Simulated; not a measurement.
HgH2SeO5 — electric field gradients

The cell is a COD entry, ions relaxed with PBE at fixed cell.

Space group P2_1/c (No. 14); a = 7.7446, b = 7.7174, c = 8.2481 Å, β = 119.96°.

```
site  Wyckoff  site symmetry       x       y       z
  Hg       4e              1  0.2009  0.2325  0.2598
  H5       4e              1  0.4188  0.0669  0.6235
  H9       4e              1  0.2053  0.9779  0.5251
  Se       4e              1  0.2640  0.6175  0.5181
 O17       4e              1  0.2727  0.0938  0.5468
 O21       4e              1  0.4504  0.6940  0.4975
 O25       4e              1  0.3534  0.5083  0.7210
 O29       4e              1  0.1067  0.4894  0.3416
 O33       4e              1  0.1162  0.7800  0.5131
```

One atom of each set is listed.

Computed with an electronic-structure code: DFT, PBE, plane waves and PAW, scalar-relativistic, 420 eV cutoff, Γ-centred 4×3×3 k-points, Fermi–Dirac smearing 0.02 eV.

Conventions: |V_zz| ≥ |V_yy| ≥ |V_xx|, η = (V_xx − V_yy)/V_zz, C_Q = eQV_zz/h.

²⁰¹Hg: I = 3/2, Q = 387.0 mb; ²H: I = 1, Q = 2.858 mb; ¹⁷O: I = 5/2, Q = -25.58 mb. Quadrupole moments are those of Pyykkö's year-2017 table.

```csv
site,atoms,first shell,V_zz (10²¹ V/m²),η,C_Q (MHz)
Hg,4,7 O at 2.31–2.81 Å,11.78,0.69,110
H5,4,1 O at 1.00 Å; also 1 O at 1.64 Å,2.77,0.09,0.191
H9,4,1 O at 1.01 Å; also 1 O at 1.66 Å,2.74,0.11,0.190
Se,4,4 O at 1.64–1.68 Å,-2.55,0.60,–
O17,4,"2 H at 1.00–1.01 Å, angle 104°; also 2 Hg at 2.40–2.48 Å",8.13,0.99,-5.03
O21,4,1 Se at 1.64 Å; also 1 Hg at 2.49 Å,18.30,0.19,-11.3
O25,4,"1 Se at 1.68 Å; also 1 H at 1.64 Å, 1 Hg at 2.31 Å",16.97,0.46,-10.5
O29,4,1 Se at 1.68 Å; also 2 Hg at 2.33–2.81 Å,16.85,0.40,-10.4
O33,4,"1 Se at 1.68 Å; also 1 H at 1.66 Å, 1 Hg at 2.39 Å",16.29,0.36,-10.1
```

At O21, O25, O29 and O33 V_zz points along its bond to Se (within 5°) in each case. At H5 and H9 V_zz points along its bond to O (within 3°) in each case.

Se has no stable isotope with a ground-state quadrupole moment in the table, so no C_Q is given.

Spin–orbit coupling is left out, which by the program's warning shifts gradients at and beside heavy atoms such as Hg by some per cent, and by up to a factor of two. The lattice is static: at room temperature water may turn and average the couplings of its hydrogen. Where η is near 1 the sign of V_zz means little.

The run behind this (36 atoms in its input) took 3.2 min on 4 threads of Arm Neoverse V2. Command: `dft run input.yaml --threads 4 --pin off --max-ram 8192MiB --backend cpu --events-out ev --progress --plain --runs-dir out`. The host was shared, so the time is rough. The program was a development build.
